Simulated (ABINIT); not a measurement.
# Mo2N (I4_1/amd) in ABINIT: equation of state

Aim: energy against volume of Mo2N in PBE, for its equilibrium volume and stiffness.

Everything below comes from runs of ABINIT 10.8.3 (patched build). Logs are shortened: lines on timing, memory, paths and dates and some standing lists are left out, and cuts for length are marked. The log counts tension as positive stress, the text compression.

## 1. The structure

Symmetry: I4_1/amd, No. 141, tetragonal system. The conventional cell has a = 4.200 Å, b = 4.200 Å, c = 8.000 Å, α = 90.00°, β = 90.00°, γ = 90.00°. Mo (site symmetry 2mm) is surrounded by 3 N at 2.06 to 2.10 Å. Around N (site symmetry -4m2) lie 6 Mo at 2.06 to 2.10 Å.

## 2. Equation of state, PBE

run.abi reads:

```
# Datasets: one volume each
ndtset 7
scalecart1 3*0.9795861087
scalecart2 3*0.9864848297
scalecart3 3*0.9932883884
scalecart4 3*1.0000000000
scalecart5 3*1.0066227096
scalecart6 3*1.0131594038
scalecart7 3*1.0196128224

# Pseudopotentials
pp_dirpath "./"
pseudos "Mo.GGA_PBE-JTH.xml, N.GGA_PBE-JTH.xml"

# Structure
acell 4.9819674828 4.9819674828 4.9819674828 Angstrom
rprim
    -0.4215202141     0.4215202141     0.8028956459
     0.4215202141    -0.4215202141     0.8028956459
     0.4215202141     0.4215202141    -0.8028956459
ntypat 2
znucl 42 7
natom 6
typat 1 1 1 1 2 2
xred
     0.7420000000     0.7420000000     0.0000000000
     0.4920000000     0.9920000000     0.5000000000
     0.0080000000     0.5080000000     0.5000000000
     0.2580000000     0.2580000000     0.0000000000
     0.7500000000     0.2500000000     0.5000000000
     0.0000000000     0.0000000000     0.0000000000

# Plane-wave basis
ecut 26.0
pawecutdg 48.0
pawxcdev 0

# k points
kptopt 1
ngkpt 9 9 9
nshiftk 1
shiftk 0.0 0.0 0.0

# Exchange and correlation
ixc 11

# Bands and occupations
nband 40
occopt 3
tsmear 0.05 eV

# SCF cycle
nstep 100
tolvrs 1.0e-9

# Output
iomode 3
prtwf 0
prtden 0
prteig 0
prtebands 0
enunit 1
```

Potentials or basis: JTH PAW PBE v2.0.

Launch:

```sh
$ mpirun --bind-to none -np 4 abinit run.abi > log 2>&1
```

run.abo:

```text
.Version 10.8.3 of ABINIT
 DATASET    1 : space group I4_1/a m d (#141); Bravais tI (body-center tetrag.)
================================================================================
 Values of the parameters that define the memory need for DATASET  1.
     intxc =       0    ionmov =       0      iscf =      17    lmnmax =      18
     lnmax =       6     mgfft =      45  mpssoang =       3    mqgrid =    3001
     natom =       6  nloc_mem =       2    nspden =       1   nspinor =       1
    nsppol =       1      nsym =      16    n1xccc =       1    ntypat =       2
    occopt =       3   xclevel =       2
       mpw =        2855          nfft =       91125          nkpt =          75
Pmy_natom=         2
 PAW method is used; the additional fine FFT grid is defined by:
   mgfftf=        60    nfftf =    216000
================================================================================
================================================================================
[... 77 lines left out ...]
================================================================================
 Values of the parameters that define the memory need for DATASET  7.
     intxc =       0    ionmov =       0      iscf =      17    lmnmax =      18
     lnmax =       6     mgfft =      48  mpssoang =       3    mqgrid =    3001
     natom =       6  nloc_mem =       2    nspden =       1   nspinor =       1
    nsppol =       1      nsym =      16    n1xccc =       1    ntypat =       2
    occopt =       3   xclevel =       2
       mpw =        3226          nfft =      110592          nkpt =          75
Pmy_natom=         2
 PAW method is used; the additional fine FFT grid is defined by:
   mgfftf=        60    nfftf =    216000
================================================================================
================================================================================

--------------------------------------------------------------------------------
------------- Echo of variables that govern the present computation ------------
--------------------------------------------------------------------------------
 -outvars: echo values of preprocessed input variables --------
            acell      9.4145541107E+00  9.4145541107E+00  9.4145541107E+00 Bohr
              amu      9.59400000E+01  1.40067400E+01
             ecut      2.60000000E+01 Hartree
           enunit           1
                       outvar_i_n : Printing only first  50 k-points.
              ixc          11
           jdtset        1    2    3    4    5    6    7
                       outvar_i_n : Printing only first  50 k-points.
         kptrlatt        9    0    0      0    9    0      0    0    9
          kptrlen1     6.99734497E+01
          kptrlen2     7.04662367E+01
          kptrlen3     7.09522261E+01
          kptrlen4     7.14316476E+01
          kptrlen5     7.19047186E+01
          kptrlen6     7.23716455E+01
          kptrlen7     7.28326238E+01
            natom           6
            nband          40
           ndtset           7
            ngfft1         45      45      45
            ngfft2         45      45      45
            ngfft3         45      45      45
            ngfft4         45      45      45
            ngfft5         45      45      45
            ngfft6         45      45      45
            ngfft7         48      48      48
          ngfftdg          60      60      60
             nkpt          75
            nstep         100
             nsym          16
           ntypat           2
                       prtocc : prtvol=0, do not print more k-points.
           occopt           3
        pawecutdg      4.80000000E+01 Hartree
         pawxcdev           0
           prtden           0
        prtebands           0
           prteig           0
            prtwf           0
            rprim1    -4.1291534627E-01  4.1291534627E-01  7.8650542146E-01
                       4.1291534627E-01 -4.1291534627E-01  7.8650542146E-01
                       4.1291534627E-01  4.1291534627E-01 -7.8650542146E-01
            rprim2    -4.1582329662E-01  4.1582329662E-01  7.9204437451E-01
                       4.1582329662E-01 -4.1582329662E-01  7.9204437451E-01
                       4.1582329662E-01  4.1582329662E-01 -7.9204437451E-01
            rprim3    -4.1869113414E-01  4.1869113414E-01  7.9750692217E-01
                       4.1869113414E-01 -4.1869113414E-01  7.9750692217E-01
                       4.1869113414E-01  4.1869113414E-01 -7.9750692217E-01
            rprim4    -4.2152021410E-01  4.2152021410E-01  8.0289564590E-01
[... 20 lines left out ...]
                      -4.0915463149E-17  3.8138524713E-17  2.0218657283E+00
                      -6.6144882812E-18  2.0571308283E+00  1.9591722174E+00
                       0.0000000000E+00  0.0000000000E+00  0.0000000000E+00
           xangst2    -3.9709637726E-17  5.4603958876E-17  5.8557739490E+00
                       2.0716181424E+00  5.0060733133E-18  3.8828042897E+00
                       2.0716181424E+00  5.0060733133E-18  6.3135029100E-02
                       1.5973807696E-16 -1.5455918901E-16  2.0361046885E+00
                      -1.1249487134E-16  2.0716181424E+00  1.9729696594E+00
                       0.0000000000E+00  0.0000000000E+00  0.0000000000E+00
           xangst3    -2.7490863308E-17 -5.4329493156E-18  5.8961598735E+00
                       2.0859056156E+00  2.3671181187E-16  3.9095830967E+00
                       2.0859056156E+00  0.0000000000E+00  6.3570456857E-02
                       5.3050057451E-18 -1.6752908248E-17  2.0501472336E+00
                       0.0000000000E+00  2.0859056156E+00  1.9865767768E+00
[... 52 lines left out ...]
                       3.4441175162E-17 -5.9780961209E-17  3.9262259054E+00
                       5.8768658473E-19  3.9947065898E+00  3.8044824665E+00
                       0.0000000000E+00  0.0000000000E+00  0.0000000000E+00
            xcart6    -1.6602722802E-16  2.2906241378E-16  1.1365028767E+01
                       4.0206469696E+00  0.0000000000E+00  7.5358411773E+00
                       4.0206469696E+00 -4.4408920985E-16  1.2253400288E-01
                      -1.6979247798E-17  3.8897142576E-17  3.9517215930E+00
                       0.0000000000E+00  4.0206469696E+00  3.8291875901E+00
                       0.0000000000E+00  0.0000000000E+00  0.0000000000E+00
            xcart7    -1.6127094867E-16 -1.1574302060E-16  1.1437419437E+01
                       4.0462568765E+00 -2.2461237739E-16  7.5838414598E+00
                       4.0462568765E+00  6.6356604231E-16  1.2331449528E-01
                      -2.5396146523E-17 -7.0924074596E-17  3.9768924728E+00
                       2.1947683246E-16  4.0462568765E+00  3.8535779776E+00
                       0.0000000000E+00  0.0000000000E+00  0.0000000000E+00
             xred      7.4200000000E-01  7.4200000000E-01 -1.9411475258E-18
                       4.9200000000E-01  9.9200000000E-01  5.0000000000E-01
                       8.0000000000E-03  5.0800000000E-01  5.0000000000E-01
                       2.5800000000E-01  2.5800000000E-01 -6.7495426098E-19
                       7.5000000000E-01  2.5000000000E-01  5.0000000000E-01
                       0.0000000000E+00  0.0000000000E+00  0.0000000000E+00
            znucl       42.00000    7.00000

================================================================================

 chkinp: Checking input parameters for consistency, jdtset=   1.

 chkinp: Checking input parameters for consistency, jdtset=   2.
[... 40 lines left out ...]
 getcut: wavevector=  0.0000  0.0000  0.0000  ngfft=  60  60  60
         ecut(hartree)=     48.000   => boxcut(ratio)=   2.08662

--- Pseudopotential description ------------------------------------------------
- pspini: atom type   1  psp file is ./Mo.GGA_PBE-JTH.xml
 Pseudopotential format is: paw10
 basis_size (lnmax)=  6 (lmn_size= 18), orbitals=   0   0   1   1   2   2
 Spheres core radius: rc_sph= 2.20740211
 Shapefunction is SIN type: shapef(r)=[sin(pi*r/rshp)/(pi*r/rshp)]**2
 Radius for shape functions =  1.91008465
 Compensation charge density is not taken into account in XC energy/potential

- pspini: atom type   2  psp file is ./N.GGA_PBE-JTH.xml
 Pseudopotential format is: paw10
 basis_size (lnmax)=  4 (lmn_size=  8), orbitals=   0   0   1   1
 Spheres core radius: rc_sph= 1.20497474
 Shapefunction is SIN type: shapef(r)=[sin(pi*r/rshp)/(pi*r/rshp)]**2
 Radius for shape functions =  1.00243812
 Compensation charge density is not taken into account in XC energy/potential

   7.72299917E+03                                ecore*ucvol(ha*bohr**3)
--------------------------------------------------------------------------------

[... 1472 lines left out ...]
-Cartesian components of stress tensor (GPa)         [Pressure= -7.6490E+00 GPa]
- sigma(1 1)=  7.74732847E+00  sigma(3 2)=  0.00000000E+00
- sigma(2 2)=  7.74732847E+00  sigma(3 1)=  0.00000000E+00
- sigma(3 3)=  7.45226335E+00  sigma(2 1)=  0.00000000E+00

== END DATASET(S) ==============================================================
================================================================================

 -outvars: echo values of variables after computation  --------
            acell      9.4145541107E+00  9.4145541107E+00  9.4145541107E+00 Bohr
           etotal1    -2.9547615227E+02
           etotal2    -2.9548629325E+02
           etotal3    -2.9549358372E+02
           etotal4    -2.9549830730E+02
           etotal5    -2.9550072070E+02
           etotal6    -2.9550105543E+02
           etotal7    -2.9549952070E+02
            fcart1    -5.0778713927E-19  6.4869517805E-19 -1.5544828912E-02
                      -2.4434728058E-18 -1.2869904885E-18 -1.5544828912E-02
                      -7.0454019385E-20 -6.4869517804E-19  1.5544828912E-02
                       1.8652316472E-18  1.2869904885E-18  1.5544828912E-02
                       5.7824115865E-19 -1.6267974376E-29  2.8912057933E-19
                       5.7824115865E-19 -1.0484557290E-30  2.8912057933E-19
            fcart2    -4.5490888102E-19  1.2798145950E-18 -1.2642676533E-02
                      -5.6818250118E-19 -5.6818250118E-19 -1.2642676533E-02
                       1.6743209873E-18 -6.0402488662E-20  1.2642676533E-02
                      -6.0402488662E-20 -6.0402488662E-20  1.2642676533E-02
[... 94 lines left out ...]
                       1.8225485000E-17 -3.1634722296E-17  2.0776692726E+00
                       3.1099034758E-19  2.1139076901E+00  2.0132454192E+00
                       0.0000000000E+00  0.0000000000E+00  0.0000000000E+00
           xangst6    -8.7857825398E-17  1.2121460916E-16  6.0141142209E+00
                       2.1276347480E+00  0.0000000000E+00  3.9877954133E+00
                       2.1276347480E+00 -2.3500188930E-16  6.4842201842E-02
                      -8.9850309870E-18  2.0583481407E-17  2.0911610094E+00
                       0.0000000000E+00  2.1276347480E+00  2.0263188076E+00
                       0.0000000000E+00  0.0000000000E+00  0.0000000000E+00
           xangst7    -8.5340910758E-17 -6.1248568779E-17  6.0524217137E+00
                       2.1411869270E+00 -1.1885975132E-16  4.0131960689E+00
                       2.1411869270E+00  3.5114402728E-16  6.5255220633E-02
                      -1.3439061975E-17 -3.7531403955E-17  2.1044808654E+00
                       1.1614213798E-16  2.1411869270E+00  2.0392256448E+00
                       0.0000000000E+00  0.0000000000E+00  0.0000000000E+00
             xred      7.4200000000E-01  7.4200000000E-01 -1.9411475258E-18
                       4.9200000000E-01  9.9200000000E-01  5.0000000000E-01
                       8.0000000000E-03  5.0800000000E-01  5.0000000000E-01
                       2.5800000000E-01  2.5800000000E-01 -6.7495426098E-19
                       7.5000000000E-01  2.5000000000E-01  5.0000000000E-01
                       0.0000000000E+00  0.0000000000E+00  0.0000000000E+00
 Calculation completed.
```

Run time: 17 min. Hardware: 4 MPI ranks of Arm Neoverse V2, shared host; peak memory 0.96 GiB.

Results:

```yaml
Equilibrium_volume: 12.15 Å³/atom
Bulk_modulus_at_fixed_shape_and_positions: 309 GPa
Pressure_derivative_of_the_bulk_modulus: 4.4
```

Energy against volume, from the lowest point:
```tsv
volume (Å³/atom)	energy (meV/atom)
11.054	112.94
11.290	66.95
11.525	33.89
11.760	12.46
11.995	1.52
12.230	0.00
12.466	6.96
```

Caveat: pressures at fixed basis lie under the slope of the energies; the cell was scaled at fixed shape and fractional positions, which overstates the stiffness of a crystal with free parameters, most of all of layers and chains.
